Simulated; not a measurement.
HCOOH on the (110) surface of W, space group Im-3m (No. 229) (top face towards +c; held atoms: 1, 2, 3, 4), one molecule per 28.2 Å². Starting structure (heteroatom down, lowest atom O over a top W site; the molecule's atoms stand last):

```
CELL_PARAMETERS angstrom
5.47220 0.00000 0.00000
-1.82407 5.15924 0.00000
0.00000 0.00000 24.72033
ATOMIC_POSITIONS crystal
W 0.25000 0.25000 0.32362
W 0.25000 0.75000 0.32362
W 0.75000 0.25000 0.32362
W 0.75000 0.75000 0.32362
W 0.50000 0.50000 0.41203
W 0.50000 0.00000 0.41203
W 0.00000 0.50000 0.41203
W 0.00000 0.00000 0.41203
W 0.75000 0.75000 0.50041
W 0.75000 0.25000 0.50041
W 0.25000 0.75000 0.50041
W 0.25000 0.25000 0.50041
O 0.16563 0.24945 0.70398
C 0.32848 0.25052 0.66075
O 0.25000 0.25000 0.61286
H 0.98233 0.24823 0.69761
H 0.52355 0.25181 0.66831
```

Theory: DFT PBE+D3(BJ), scalar-relativistic, plane waves, PAW. Plane waves to 420 eV, a k mesh through Γ of 4×4×1 on the computed 17-atom cell and Gaussian smearing (0.10 eV); no spin polarisation. The cell repeats along c with a dipole correction in the vacuum.

E_ads is per molecule, from the clean relaxed slab and the free relaxed molecule; negative means bound; no zero-point or thermal terms, forces under 0.04 eV/Å, and the free molecule is spin-polarised where open-shell. Heights count from the highest slab atom.

(1) How strongly does it adsorb?

(2) Does the molecule survive, and how close does it come to the surface?

(3) How do the dipole along +c and the top face's work function change?

Each end is the local minimum that its start leads to.

Spin polarisation was left out, and a magnetic state may lie lower.

## Answers

(1) -0.60 eV.

(2) It stays whole. Its lowest atom lies 2.22 Å over the highest slab atom; shortest contacts O–W 2.22 Å.

(3) The dipole changes by +0.381 e·Å a cell, the work function by -2.40 eV.

Wall-clock times, where recorded: PBE+D3(BJ) cell relaxation, 1.4 s; PBE+D3(BJ) single point (3 runs, 5 to 17 atoms), 5.5 to 25 s each; PBE+D3(BJ) relaxation (4 runs, 5 to 17 atoms), 21 s to 26 min each. They ran on 4 threads of various Arm Neoverse and Intel Xeon processors. Launch command of the longest: `dft run input.yaml --threads 4 --pin off --max-ram 10240MiB --backend cpu --events-out ev --progress --plain --runs-dir out`. The times give a sense of scale, and aren't a controlled comparison. The hosts were shared, and the program was a development build.
